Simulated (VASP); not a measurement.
# BaO, band structure: which settings are enough?

BaO, Fm-3m (no. 225), 2 atoms in the cell. SCAN; PAW potentials Ba_sv, O (PBE set). VASP 6.6.1.

Wanted: band energies at the path's corners within 0.1 eV; smallest gap over path and mesh within 0.05 eV.

What the run is for: bands; Route: KPOINTS_OPT.

Caution: the series after EDIFF ran at its loose choice, so their scatter is partly unfinished convergence.

Band energies at the path's corners: the two highest filled and two next bands alone, counted from the valence top.

POSCAR:
```
BaO
1.0
    0.0000000000      2.7500000000      2.7500000000
    2.7500000000      0.0000000000      2.7500000000
    2.7500000000      2.7500000000      0.0000000000
Ba O
1 1
Direct
    0.0000000000      0.0000000000      0.0000000000
    0.5000000000      0.5000000000      0.5000000000
```

The series start from Plane-wave cutoff (eV): 460; k-point mesh: 6 × 6 × 6; Electronic threshold (eV): 1e-6; Precision mode (PREC): Accurate; Bands in all (NBANDS): 20; Aspherical gradient terms in the spheres (LASPH): yes. Each series keeps the choices made before it, and each single choice may use up half of a tolerance.

## Plane-wave cutoff (eV)

| Plane-wave cutoff (eV) | Band energies at the path's corners, largest deviation (eV) | Smallest gap over path and mesh (eV) | Time (s) |
|---|---|---|---|
| 320 | 0.05 | 2.212 | 45 |
| 400 | 0.01 | 2.213 | 99 |
| 460 | 0.00 | 2.210 | 104 |
| 520 | 0.00 | 2.208 | 125 |
| 640 (reference) | 0.00 | 2.209 | 92 |

Chosen: 320, the loosest value from which every tighter one stays within half of the tolerance.

## k-point mesh

| k-point mesh | Band energies at the path's corners, largest deviation (eV) | Smallest gap over path and mesh (eV) | Time (s) |
|---|---|---|---|
| 2 × 2 × 2 | 0.12 | 2.093 | 32 |
| 3 × 3 × 3 | 0.02 | 2.188 | 30 |
| 4 × 4 × 4 | 0.01 | 2.207 | 35 |
| 5 × 5 × 5 | 0.00 | 2.212 | 34 |
| 6 × 6 × 6 | 0.00 | 2.212 | 45 |
| 7 × 7 × 7 | 0.00 | 2.213 | 42 |
| 9 × 9 × 9 (reference) | 0.00 | 2.212 | 60 |

Chosen: 3 × 3 × 3.

## Electronic threshold (eV)

| Electronic threshold (eV) | Band energies at the path's corners, largest deviation (eV) | Smallest gap over path and mesh (eV) | Time (s) |
|---|---|---|---|
| 0.001 | 0.00 | 2.188 | 20 |
| 0.0001 | 0.00 | 2.188 | 16 |
| 1e-5 | 0.00 | 2.188 | 25 |
| 1e-6 | 0.00 | 2.188 | 19 |
| 1e-7 (reference) | 0.00 | 2.187 | 29 |

Chosen: 0.001.

## Precision mode (PREC)

| Precision mode (PREC) | Band energies at the path's corners, largest deviation (eV) | Smallest gap over path and mesh (eV) | Time (s) |
|---|---|---|---|
| SingleN | 0.12 | 2.254 | 14 |
| Normal | 0.01 | 2.182 | 12 |
| Accurate (reference) | 0.00 | 2.188 | 20 |

Chosen: Normal.

## Aspherical gradient terms in the spheres (LASPH)

| Aspherical gradient terms in the spheres (LASPH) | Band energies at the path's corners, largest deviation (eV) | Smallest gap over path and mesh (eV) | Time (s) |
|---|---|---|---|
| yes | 0.00 | 2.179 | 12 |
| no | 0.01 | 2.181 | 7.6 |

Chosen: yes; no would be accurate enough too and is faster here.

Also changed on the way: bands in all (NBANDS): 10.

## All choices together

| Input | Band energies at the path's corners, largest deviation (eV) | Smallest gap over path and mesh (eV) | Time (s) |
|---|---|---|---|
| the program's defaults (naive) | 0.01 | 2.207 | 26 |
| chosen settings | 0.05 | 2.179 | 12 |
| reference settings throughout | 0.00 | 2.209 | 354 |

The tolerance is met.

## The input

INCAR:
```
METAGGA  = SCAN           # meta-GGA
ISMEAR   = 0              # smearing method
SIGMA    = 0.03           # smearing width, eV
LWAVE    = F              # write WAVECAR
LCHARG   = F              # write CHGCAR
NBANDS   = 10             # bands
PREC     = Normal         # precision mode
LASPH    = T              # aspherical terms in the spheres
LREAL    = F              # projectors in reciprocal space
ALGO     = Normal         # electronic algorithm
EDIFF    = 0.001          # SCF threshold, eV
NELM     = 120            # most SCF steps
GGA_COMPAT= F            
ENCUT    = 320            # plane-wave cutoff, eV
EFERMI   = MIDGAP       
LMIXTAU  = T             
```

KPOINTS:
```
Automatic mesh
0
Gamma
  3 3 3
  0 0 0
```

KPOINTS_OPT:
```
path GXWKGLUWLK,UX
5
line-mode
reciprocal
 0.0000000000  0.0000000000  0.0000000000  G
 0.5000000000  0.0000000000  0.5000000000  X

 0.5000000000  0.0000000000  0.5000000000  X
 0.5000000000  0.2500000000  0.7500000000  W

 0.5000000000  0.2500000000  0.7500000000  W
 0.3750000000  0.3750000000  0.7500000000  K

 0.3750000000  0.3750000000  0.7500000000  K
 0.0000000000  0.0000000000  0.0000000000  G

 0.0000000000  0.0000000000  0.0000000000  G
 0.5000000000  0.5000000000  0.5000000000  L

 0.5000000000  0.5000000000  0.5000000000  L
 0.6250000000  0.2500000000  0.6250000000  U

 0.6250000000  0.2500000000  0.6250000000  U
 0.5000000000  0.2500000000  0.7500000000  W

 0.5000000000  0.2500000000  0.7500000000  W
 0.5000000000  0.5000000000  0.5000000000  L

 0.5000000000  0.5000000000  0.5000000000  L
 0.3750000000  0.3750000000  0.7500000000  K

 0.6250000000  0.2500000000  0.6250000000  U
 0.5000000000  0.0000000000  0.5000000000  X
```

Commands:
```
cat potpaw_PBE.64/Ba_sv/POTCAR potpaw_PBE.64/O/POTCAR > POTCAR
mpirun -np 1 vasp_std > vasp.out
```

The naive input happens to agree within the tolerance here, in 26 s.

Limits: SCAN gaps are mostly well below measured ones; spin-orbit coupling is off, though it shifts bands of the heavy elements by a tenth of an eV or more; 5 points a segment give these numbers, but are too few to draw the bands.

The chosen input took VASP 6.6.1 12 s on 1 core (Intel Xeon 6975P-C (Granite Rapids)), a shared host.

## An input that fails: too few electronic steps

It ends without the result that was asked for.

Changes against the starting input:
```
- NELM = 120
+ NELM = 4
```
